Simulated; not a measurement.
Quadrupolar parameters in LiBH4

The cell is a COD entry (listed for 535 K), its atoms then relaxed with PBE in this cell.

Space group P6_3mc (No. 186); a = 4.3228, c = 7.0368 Å, γ = 120.00°.

| site | Wyckoff | site symmetry | x | y | z |
| --- | --- | --- | --- | --- | --- |
| Li | 2b | 3m. | 0.3333 | 0.6667 | 0.1141 |
| B | 2b | 3m. | 0.3333 | 0.6667 | 0.5500 |
| H5 | 2b | 3m. | 0.3333 | 0.6667 | 0.3773 |
| H7 | 6c | .m. | 0.1790 | 0.3581 | 0.6082 |

One atom of each set is listed.

All values are calculated (DFT, PBE, plane waves and PAW, scalar-relativistic, 420 eV cutoff, Γ-centred 7×7×4 k-points, Fermi–Dirac smearing 0.02 eV), not measured.

C_Q = eQV_zz/h, which is 24.18 MHz for Q = 1 b and V_zz = 10²¹ V/m²; η = (V_xx − V_yy)/V_zz.

6Li: I = 1, Q = -0.8080 mb; B-10: I = 3, Q = 84.59 mb; ²H: I = 1, Q = 2.858 mb. Quadrupole moments are those of Pyykkö's year-2017 table.

Q: Give the quadrupolar parameters of the distinct sites.

A: 

| site | atoms | first shell | V_xx, V_yy, V_zz (10²¹ V/m²) | η | C_Q (MHz) |
| --- | --- | --- | --- | --- | --- |
| Li | 2 | 7 H at 1.85–2.16 Å | -0.057, -0.057, 0.11 | 0.00 | -0.002 |
| B | 2 | 4 H at 1.22–1.23 Å | -0.059, -0.059, 0.12 | 0.00 | 0.243 |
| H5 | 2 | 1 B at 1.22 Å; also 1 Li at 1.85 Å | -1.12, -1.12, 2.23 | 0.00 | 0.154 |
| H7 | 6 | 1 B at 1.23 Å | -0.72, -0.98, 1.71 | 0.15 | 0.118 |

An axis of threefold or higher order runs through Li, B and H5, so V_zz lies along it and η is zero. At H7 V_zz points along its bond to B (within 1°).

With these PAW files V_zz is typically within 2 to 3 % of all-electron values, but misses above 10 % occur on Li. The lattice is static: at room temperature BH₄ may turn and average the couplings of its hydrogen.

The relaxation (7 steps) took 24 s of wall time (24 s of CPU time) and 0.35 GiB at its peak, on 1 thread of Arm Neoverse V2 (aarch64; 8 cores open to the job, memory cap 2.5 GiB, no GPU), a shared host with a load of 0.5 a core.
